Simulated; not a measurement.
# ⁸⁷Sr NMR of the central transition in Ba₂SrWO₆

Cell: a Materials Project structure (computed, not necessarily an observed phase), atoms as given.

```cif
data_Ba2SrWO6
_symmetry_space_group_name_H-M 'Pn-3:1'
_symmetry_Int_Tables_number 201
_cell_length_a 8.7249
_cell_length_b 8.7249
_cell_length_c 8.7249
_cell_angle_alpha 90.000
_cell_angle_beta 90.000
_cell_angle_gamma 90.000
loop_
_atom_site_label
_atom_site_type_symbol
_atom_site_symmetry_multiplicity
_atom_site_Wyckoff_symbol
_atom_site_fract_x
_atom_site_fract_y
_atom_site_fract_z
Ba1 Ba 2 a 0.5000 0.5000 0.5000
Ba3 Ba 6 d 0.0000 0.0000 0.5000
Sr Sr 4 c 0.7500 0.7500 0.7500
W W 4 b 0.2500 0.2500 0.2500
O O 24 h 0.2252 0.2780 0.4720
```

One atom of each set is listed.

Method: Kohn–Sham DFT, PBE, plane waves and PAW, scalar-relativistic, 420 eV cutoff, Γ-centred 3×3×3 k-points, Fermi–Dirac smearing 0.02 eV.

⁸⁷Sr has I = 9/2 and Q = 305.0 mb (Pyykkö 2018); at 16.4 T its Larmor frequency is ν₀ = 30.4 MHz. Only the quadrupole interaction is simulated: positions count from each site's isotropic chemical shift, and J coupling is left out, as are shift anisotropy and dipolar coupling, which fast spinning averages.

Problem. Simulate the second-order pattern (fast magic-angle spinning, Gaussian broadening 0.01 kHz) of site Sr (6 O at 2.45 Å).

Solution. The calculation gives C_Q = -1.76 MHz and η = 0.00, so ν_Q = 0.073 MHz and the centre of gravity lies at -4.64 ppm (-0.141 kHz).

```json
{"offset (kHz)": "-0.3675", "height": "0"}
{"offset (kHz)": "-0.3589", "height": "0"}
{"offset (kHz)": "-0.3502", "height": "3"}
{"offset (kHz)": "-0.3416", "height": "4"}
{"offset (kHz)": "-0.3330", "height": "5"}
{"offset (kHz)": "-0.3243", "height": "4"}
{"offset (kHz)": "-0.3157", "height": "5"}
{"offset (kHz)": "-0.3071", "height": "5"}
{"offset (kHz)": "-0.2984", "height": "5"}
{"offset (kHz)": "-0.2898", "height": "5"}
{"offset (kHz)": "-0.2812", "height": "5"}
{"offset (kHz)": "-0.2725", "height": "5"}
{"offset (kHz)": "-0.2639", "height": "5"}
{"offset (kHz)": "-0.2553", "height": "5"}
{"offset (kHz)": "-0.2466", "height": "6"}
{"offset (kHz)": "-0.2380", "height": "6"}
{"offset (kHz)": "-0.2294", "height": "12"}
{"offset (kHz)": "-0.2207", "height": "66"}
{"offset (kHz)": "-0.2121", "height": "71"}
{"offset (kHz)": "-0.2035", "height": "49"}
{"offset (kHz)": "-0.1948", "height": "42"}
{"offset (kHz)": "-0.1862", "height": "37"}
{"offset (kHz)": "-0.1776", "height": "35"}
{"offset (kHz)": "-0.1690", "height": "33"}
{"offset (kHz)": "-0.1603", "height": "33"}
{"offset (kHz)": "-0.1517", "height": "33"}
{"offset (kHz)": "-0.1431", "height": "32"}
{"offset (kHz)": "-0.1344", "height": "32"}
{"offset (kHz)": "-0.1258", "height": "33"}
{"offset (kHz)": "-0.1172", "height": "34"}
{"offset (kHz)": "-0.1085", "height": "35"}
{"offset (kHz)": "-0.0999", "height": "37"}
{"offset (kHz)": "-0.0913", "height": "40"}
{"offset (kHz)": "-0.0826", "height": "44"}
{"offset (kHz)": "-0.0740", "height": "51"}
{"offset (kHz)": "-0.0654", "height": "64"}
{"offset (kHz)": "-0.0567", "height": "100"}
{"offset (kHz)": "-0.0481", "height": "67"}
{"offset (kHz)": "-0.0395", "height": "4"}
{"offset (kHz)": "-0.0308", "height": "0"}
```

An axis of threefold or higher order runs through Sr, so V_zz lies along it and η is zero.

The largest force is 0.5 eV/Å, so the atoms aren't at the calculated equilibrium and relaxing them would move these values. Without spin–orbit coupling (the program notes it for Sr) the gradients can shift by some per cent, and by up to a factor of two, as the program warns.

The run took 86 s of wall time (85 s of CPU time) and 1.3 GiB at its peak, on 1 thread of AMD EPYC 7R43 64-Core Processor (Zen 3) (x86_64; 48 cores open to the job, memory cap 2.5 GiB, no GPU), a shared host with a load of 0.6 a core.
